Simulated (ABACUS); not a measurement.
## NbB2 under changes of volume

One of the cells (9.089 Å³/atom); the others are scaled copies at fixed shape and fractional positions:

```
Nb B
1.0
     3.08600    0.00000    0.00000
    -1.54300    2.67255    0.00000
     0.00000    0.00000    3.30600
Nb B
1 2
Direct
  0.00000 0.00000 0.00000
  0.66667 0.33333 0.50000
  0.33333 0.66667 0.50000
```

- Program: ABACUS 3.10.1
- Functional: PBE
- Potentials or basis: PseudoDojo NC SR 0.4.1 PBE standard
- Cutoff: 1116 eV
- Density cutoff: 4463 eV
- Basis: plane waves
- k mesh: 10 × 10 × 8
- Occupations: fermi-dirac, width 0.05 eV
- Spin: no spin polarisation

```tsv
volume (Å³/atom)	energy over the lowest point (meV/atom)	pressure (GPa)
8.543	?	?
8.725	33.66	20.3
8.907	14.84	13.0
9.089	3.86	6.4
9.271	0.00	0.5
9.452	2.59	-4.9
9.634	11.02	-9.8
```

Question: What does the run at 8.543 Å³/atom give?

Answer: Energy over the lowest point 61.14 meV/atom; pressure 28.3 GPa.

Worked out: A Birch-Murnaghan fit of order 3 (a polynomial in V^(-2/3)) to the other rows has its minimum at 9.29 Å³/atom with B0 = V·E''(V) = 288 GPa and B' = 3.9 at fixed shape and positions, which overstates the stiffness. It gives 61.15 meV/atom at 8.543 Å³/atom, against the run's 61.14, and -dE/dV = 28.3 GPa, against 28.3.

Energies are extrapolated to zero smearing.

Caveats: there are fewer bands than atomic start orbitals, so a level may be missed at k points of high symmetry.

Timing: 7 timed runs behind this (PBE equation of state; inputs of 3 atoms) took 4.1 to 5.3 s of wall time each (median 4.7 s), on 4 MPI ranks of AMD EPYC 9R45 (Zen 5). Launch command: `OMP_NUM_THREADS=1 mpirun -np 4 abacus > log`. The hosts were shared with other jobs, which can slow a run.
